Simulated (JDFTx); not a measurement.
# HfBe2 under changes of volume

One of the cells (13.072 Å³/atom); the others are scaled copies at fixed shape and fractional positions:

```xyz
3
Lattice="3.7795 0.0000 0.0000 -1.8898 3.2731 0.0000 0.0000 0.0000 3.1700" Properties=species:S:1:pos:R:3 pbc="T T T"
Hf    0.0000    0.0000    0.0000
Be    1.8898    1.0910    1.5850
Be    0.0000    2.1821    1.5850
```

The cell comes from a database or a generator and needn't be the stable form of this composition.

- Program: JDFTx 1.7.0 (patched build)
- Functional: PBEsol
- Potentials or basis: PseudoDojo-SR-PBEsol-0.4.1-standard with smoothed tails
- Cutoff: 1197 eV
- Density cutoff: 9578 eV
- k mesh: 8 × 8 × 8
- Occupations: fermi-dirac, width 0.05 eV
- Spin: no spin polarisation

```tsv
volume (Å³/atom)	energy over the lowest point (meV/atom)	pressure (GPa)
12.287	?	?
12.549	3.73	3.7
12.810	0.00	0.9
13.072	0.77	-1.8
13.333	5.64	-4.2
13.595	14.23	-6.3
13.856	26.20	-8.3
```

Question: What does the run at 12.287 Å³/atom give?

Answer: Energy over the lowest point 12.42 meV/atom; pressure 6.9 GPa.

Worked out: A Birch-Murnaghan fit of order 3 (a polynomial in V^(-2/3)) to the other rows has its minimum at 12.89 Å³/atom with B0 = V·E''(V) = 132 GPa and B' = 3.7 at fixed shape and positions, which overstates the stiffness. It gives 12.44 meV/atom at 12.287 Å³/atom, against the run's 12.42, and -dE/dV = 6.9 GPa, against 6.9.

Energies are extrapolated to zero smearing.

Time and hardware: 7 timed runs behind this (PBEsol equation of state; inputs of 3 atoms) needed 96 s to 2.2 min of wall time each (median 1.8 min), on one thread of AMD EPYC 7R43 (Zen 3). Launch command: `jdftx -c 1 -i HfBe2.in -o HfBe2.out`. The hosts were shared with other jobs, which can slow a run.
